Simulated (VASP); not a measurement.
# HCl (Imm2) in VASP: a series of runs

Runs on HCl. Level: LDA. Tasks: single point.

Everything below comes from runs of VASP 6.6.1. Logs are shortened: lines on timing, memory, paths and dates and some standing lists are left out, and cuts for length are marked.

### 1 The crystal as given

It takes space group Imm2 (No. 44, orthorhombic). The conventional cell has a = 4.000 Å, b = 5.409 Å, c = 4.905 Å, α = 90.00°, β = 90.00°, γ = 90.00°. H (site symmetry mm2) is surrounded by 1 Cl at 1.45 Å. Around Cl (site symmetry mm2) lie 1 H at 1.45 Å.

The cell comes from a database or a generator and needn't be the stable form of this composition.

### 2 Single point, LDA

The input, INCAR:

```
ALGO = Normal
EDIFF = 1E-6
ENCUT = 520
GGA = CA
ISIF = 2
ISMEAR = 0
LASPH = True
LCHARG = False
LREAL = False
LWAVE = False
NBANDS = 11
NELM = 100
PREC = Accurate
SIGMA = 0.05
```

The input, KPOINTS:

```
k-points
0
Gamma
  8 8 8
```

The input, POSCAR:

```
HCl
1.0
   -2.0000488037      2.7047078745      2.4526078983
    2.0000488037     -2.7047078745      2.4526078983
    2.0000488037      2.7047078745     -2.4526078983
H Cl
1 1
Direct
    0.6865240000      0.6865240000      0.0000000000
    0.9814760000      0.9814760000      0.0000000000
```

Potentials or basis: VASP PAW LDA potentials, release 64 (H, Cl).

Run with:

```console
> cat potpaw_LDA.64/H/POTCAR potpaw_LDA.64/Cl/POTCAR > POTCAR
> mpirun -np 1 vasp_std > vasp.out
```

OUTCAR:

```text
EDIFF = 1E-6
   ENCUT = 520
   GGA = CA
   ISIF = 2
   ISMEAR = 0
   LASPH = True
   LREAL = False
   NELM = 100
   PREC = Accurate

 ion  position               nearest neighbor table
   1  0.687  0.687  0.000-   2 1.45
   2  0.981  0.981  0.000-   1 1.45

  LATTYP: Found a body centered orthorhombic cell.
 ALAT       =     4.0000976074
 B/A-ratio  =     1.2262740258
 C/A-ratio  =     1.3523209381

  Lattice vectors:

 A1 = (   2.0000488037,  -2.7047078745,  -2.4526078983)
 A2 = (  -2.0000488037,  -2.7047078745,   2.4526078983)
 A3 = (  -2.0000488037,   2.7047078745,  -2.4526078983)

Analysis of symmetry for initial positions (statically):
=====================================================================
 Subroutine PRICEL returns:
 Original cell was already a primitive cell.

 Routine SETGRP: Setting up the symmetry group for a
 body centered orthorhombic supercell.

 Subroutine GETGRP returns: Found  4 space group operations
 (whereof  4 operations were pure point group operations)
 out of a pool of  8 trial point group operations.

The static configuration has the point symmetry C_2v.

Analysis of symmetry for dynamics (positions and initial velocities):
=====================================================================
 Subroutine PRICEL returns:
 Original cell was already a primitive cell.

 Routine SETGRP: Setting up the symmetry group for a
 body centered orthorhombic supercell.

 Subroutine GETGRP returns: Found  4 space group operations
 (whereof  4 operations were pure point group operations)
 out of a pool of  8 trial point group operations.

The dynamic configuration has the point symmetry C_2v.

 Subroutine INISYM returns: Found  4 space group operations
 (whereof  4 operations are pure point group operations),
 and found     1 'primitive' translations

----------------------------------------------------------------------------------------

                                     Primitive cell

  volume of cell :      53.0700

  direct lattice vectors                    reciprocal lattice vectors
    -2.000048804  2.704707874  2.452607898     0.000000000  0.184862848  0.203864629
     2.000048804 -2.704707874  2.452607898     0.249993900  0.000000000  0.203864629
     2.000048804  2.704707874 -2.452607898     0.249993900  0.184862848  0.000000000

  length of vectors
     4.163042806  4.163042806  4.163042806     0.275200036  0.322579815  0.310919961

  position of ions in fractional coordinates (direct lattice)
     0.686524000  0.686524000  0.000000000
     0.981476000  0.981476000  0.000000000

  ion indices of the primitive-cell ions
   primitive index   ion index
                 1           1
                 2           2

----------------------------------------------------------------------------------------

 KPOINTS: k-points

Automatic generation of k-mesh.
 Grid dimensions read from file:
 generate k-points for:    8    8    8

 Generating k-lattice:

  Cartesian coordinates                     Fractional coordinates (reciprocal lattice)
     0.000000000  0.023107856  0.025483079     0.125000000  0.000000000  0.000000000
     0.031249237  0.000000000  0.025483079     0.000000000  0.125000000  0.000000000
     0.031249237  0.023107856  0.000000000     0.000000000  0.000000000  0.125000000

  Length of vectors
     0.034400004  0.040322477  0.038864995

  Shift w.r.t. Gamma in fractional coordinates (k-lattice)
     0.000000000  0.000000000  0.000000000

 Subroutine IBZKPT returns following result:
 ===========================================

 Found     95 irreducible k-points:

 Following reciprocal coordinates:
            Coordinates               Weight
  0.000000  0.000000  0.000000      1.000000
  0.125000 -0.000000  0.000000      4.000000
  0.250000 -0.000000  0.000000      4.000000
  0.375000 -0.000000  0.000000      4.000000
  0.500000 -0.000000  0.000000      2.000000
  0.000000  0.125000  0.000000      4.000000
[... 16 lines left out ...]
  0.125000  0.375000  0.000000      8.000000
  0.250000  0.375000  0.000000      8.000000
 [... further k-points ...]
   k-points           NKPTS =     95   k-points in BZ     NKDIM =     95   number of bands    NBANDS=     11
   number of dos      NEDOS =    301   number of ions     NIONS =      2
   total plane-waves  NPLWV =  32768
   dimension x,y,z NGX =    32 NGY =   32 NGZ =   32
   dimension x,y,z NGXF=    64 NGYF=   64 NGZF=   64
   ions per type =               1   1
   NGX,Y,Z   is equivalent  to a cutoff of  12.78, 12.78, 12.78 a.u.
   NGXF,Y,Z  is equivalent  to a cutoff of  25.56, 25.56, 25.56 a.u.
 SYSTEM =  unknown system
   PREC   = accura    normal or accurate (medium, high low for compatibility)
   ISTART =      0    job   : 0-new  1-cont  2-samecut
   ICHARG =      2    charge: 1-file 2-atom 10-const
   ISPIN  =      1    spin polarized calculation?
   LNONCOLLINEAR =      F non collinear calculations
   LSORBIT =      F    spin-orbit coupling
   LASPH  =      T    aspherical Exc in radial PAW
   ENCUT  =  520.0 eV  38.22 Ry    6.18 a.u.   7.74  7.74  7.74*2*pi/ulx,y,z
   NELM   =    100;   NELMIN=  2; NELMDL= -5     # of ELM steps
   EDIFF  = 0.1E-05   stopping-criterion for ELM
   LREAL  =      F    real-space projection
   EDIFFG = 0.1E-04   stopping-criterion for IOM
   NSW    =      0    number of steps for IOM
   IBRION =     -1    ionic relax: 0-MD 1-quasi-New 2-CG
   NFREE  =      0    steps in history (QN), initial steepest desc. (CG)
   ISIF   =      2    stress and relaxation
   ISYM   =      2    0-nonsym 1-usesym 2-fastsym
   POTIM  = 0.5000    time-step for ionic-motion
   TEBEG  =    0.0;   TEEND  =   0.0 temperature during run
   PSTRESS=    0.0 pullay stress
   NELECT =       8.0000    total number of electrons
   NUPDOWN=      -1.0000    fix difference up-down
   EMIN   =  10.00;   EMAX   =-10.00  energy-range for DOS
   EFERMI =   0.00;   METHOD = LEGACY
   ISMEAR =     0;   SIGMA  =   0.05  broadening in eV -4-tet -1-fermi 0-gaus
   EFERMI_NEDOS =   21; number of points for ismear=-14 and -15
   IALGO  =     38    algorithm
   IMIX   =      4    mixing-type and parameters
     AMIX     =   0.40;   BMIX     =  1.00
     AMIX_MAG =   1.60;   BMIX_MAG =  1.00
  volume/ion in A,a.u.               =      26.53       179.07
  Fermi-wavevector in a.u.,A,eV,Ry     =   0.871275  1.646471 10.328451  0.759120
  Thomas-Fermi vector in A             =   1.990359
   LORBIT       =      0    0 simple, 1 ext, 2 COOP (PROOUT), +10 PAW based schemes
   GGA     = CA    functional components
   LHFCALC =     F    Hartree Fock is set to
   AEXX    =    0.0000 exact exchange contribution
   IVDW    =     0    specifies the selected vdW correction
   LEPSILON=     F    determine dielectric tensor
   LRPA    =     F    only Hartree local field effects (RPA)
 non-spin polarized calculation
 Gauss-broadening in eV      SIGMA  =   0.05
  energy-cutoff  :      520.00
  volume of cell :       53.07
 maximum number of plane-waves:      1444
   NGX = 15   NGY = 15   NGZ = 15

 number of electron       8.0000000 magnetization

 Free energy of the ion-electron system (eV)
  ---------------------------------------------------
  ext. energy  EPLUGINS =         0.00000000
  ---------------------------------------------------
  free energy    TOTEN  =        -6.21197583 eV

  energy without entropy =       -6.21197583  energy(sigma->0) =       -6.21197583

 E-fermi :  -3.4449     XC(G=0):  -6.6644

 val. band max:       -3.7232291180   @ k =   0.0000   0.0000   0.0000
 cond. band min:       0.1466559521   @ k =   0.0000   0.0000   0.0000
 fundamental gap:      3.8698850702
 Fermi energy:        -3.4448752615

 k-point     1 :       0.0000    0.0000    0.0000
  band No.  band energies     occupation
      1     -17.0934      2.00000
      2      -7.1441      2.00000
      3      -3.9094      2.00000
      4      -3.7232      2.00000
      5       0.1467      0.00000
      6       5.0831      0.00000
      7       6.7767      0.00000
      8       9.1621      0.00000
      9       9.5111      0.00000
     10       9.9323      0.00000
     11      11.0781      0.00000

 k-point     2 :       0.1250   -0.0000    0.0000
  band No.  band energies     occupation
      1     -17.0735      2.00000
      2      -7.2360      2.00000
      3      -4.0032      2.00000
      4      -3.7482      2.00000
      5       0.4662      0.00000
      6       5.0011      0.00000
      7       6.7520      0.00000
      8       8.9495      0.00000
      9       9.4025      0.00000
     10       9.7261      0.00000
     11      11.4514      0.00000

 k-point     3 :       0.2500   -0.0000    0.0000
  band No.  band energies     occupation
      1     -17.0248      2.00000
      2      -7.4577      2.00000
      3      -4.1755      2.00000
      4      -3.8073      2.00000
      5       1.2485      0.00000
      6       4.7470      0.00000
      7       6.6626      0.00000
      8       8.4593      0.00000
      9       8.8422      0.00000
     10      10.5336      0.00000
     11      11.4400      0.00000

 k-point     4 :       0.3750   -0.0000    0.0000
  band No.  band energies     occupation
      1     -16.9748      2.00000
      2      -7.6778      2.00000
      3      -4.2981      2.00000
      4      -3.8648      2.00000
      5       2.1461      0.00000
      6       4.4539      0.00000
      7       6.2506      0.00000
      8       8.0794      0.00000
      9       8.7060      0.00000
     10      11.1867      0.00000
     11      11.7839      0.00000
[... 239 lines left out ...]
 k-point    22 :       0.0000    0.3750   -0.0000
  band No.  band energies     occupation
      1     -16.9208      2.00000
      2      -7.5790      2.00000
      3      -4.5166      2.00000
      4      -4.1969      2.00000
      5       2.3401      0.00000
      6       4.3688      0.00000
      7       5.8408      0.00000
      8       7.1556      0.00000
      9      10.2389      0.00000
     10      10.4599      0.00000
     11      11.8292      0.00000

 k-point    23 :       0.1250    0.3750    0.0000
  band No.  band energies     occupation
      1     -16.8998      2.00000
      2      -7.6541      2.00000
      3      -4.5354      2.00000
      4      -4.2755      2.00000
      5       2.7400      0.00000
      6       4.3011      0.00000
      7       5.8183      0.00000
      8       6.8987      0.00000
      9      10.0259      0.00000
     10      10.9601      0.00000
     11      12.6441      0.00000

 k-point    24 :       0.2500    0.3750    0.0000
  band No.  band energies     occupation
      1     -16.8896      2.00000
      2      -7.6307      2.00000
      3      -4.6466      2.00000
      4      -4.2931      2.00000
      5       2.4190      0.00000
      6       4.7245      0.00000
      7       6.0784      0.00000
      8       7.0946      0.00000
      9       9.8715      0.00000
     10      10.7341      0.00000
     11      12.2136      0.00000

 [... further k-points ...]
[... 5 lines left out ...]
  --------------------------------------------------------------------------------------
  -------------------------------------------------------------------------------------
  Total       -0.3078225     -0.5022921     -4.4397663      0.0000000      0.0000000      0.0000000
  in kB       -9.2931278    -15.1641434   -134.0360492      0.0000000      0.0000000      0.0000000
  external PRESSURE =     -52.8311068 kB  Pullay stress =       0.0000000 kB

 VOLUME and BASIS-vectors are now :
 -----------------------------------------------------------------------------
  energy-cutoff  :      520.00
  volume of cell :       53.07
      direct lattice vectors                 reciprocal lattice vectors
    -2.000048804  2.704707874  2.452607898     0.000000000  0.184862848  0.203864629
     2.000048804 -2.704707874  2.452607898     0.249993900  0.000000000  0.203864629
     2.000048804  2.704707874 -2.452607898     0.249993900  0.184862848  0.000000000

 POSITION                                       TOTAL-FORCE (eV/Angst)
 -----------------------------------------------------------------------------------
      0.00000      0.00000      3.36755        -0.000000     -0.000000      2.910327
      0.00000      0.00000      4.81435         0.000000      0.000000     -2.910327
 -----------------------------------------------------------------------------------
    total drift:                                0.000002      0.000002      0.000117

  FREE ENERGIE OF THE ION-ELECTRON SYSTEM (eV)
  ---------------------------------------------------
  free  energy   TOTEN  =        -6.2119758305 eV

  energy  without entropy=       -6.2119758305  energy(sigma->0) =       -6.21197583
```

Run time: 27 s. Hardware: 1 thread of Intel Xeon Platinum 8488C (Sapphire Rapids), shared host; peak memory 0.17 GiB.

Results:

```yaml
Free_energy: -6.2120 eV
Pressure: -5.3 GPa
Largest_force: 2.910 eV/Å
Band_gap_on_the_k_mesh: 3.87 eV, direct
```

Forces on the atoms (eV/Å):
```
H    0.000  0.000  2.910
Cl   0.000  0.000 -2.910
```

Stress tensor (GPa, compression positive):
```
 -0.93   0.00   0.00
  0.00  -1.52   0.00
  0.00   0.00 -13.40
```

Levels at points of the mesh, in eV from the valence-band top:
```tsv
k point	band 2	band 3	band 4	band 5	band 6	band 7
(0.00, 0.00, 0.00)	-3.42	-0.19	0.00	3.87	8.81	10.50
(0.50, 0.00, 0.00)	-4.04	-0.62	-0.17	6.34	8.03	9.65
(0.00, 0.50, 0.00)	-3.93	-0.90	-0.52	6.53	7.77	9.37
(0.50, 0.50, 0.00)	-3.61	-1.30	-0.28	4.67	9.80	10.20
(0.50, 0.50, 0.50)	-3.94	-1.11	-0.37	4.38	9.16	11.61
```

Caveat: forces of over 1 eV/Å show positions far from the minimum, so gaps and moduli don't describe the material at rest. A k mesh can miss the band edges.

[end of part 1 of 2]
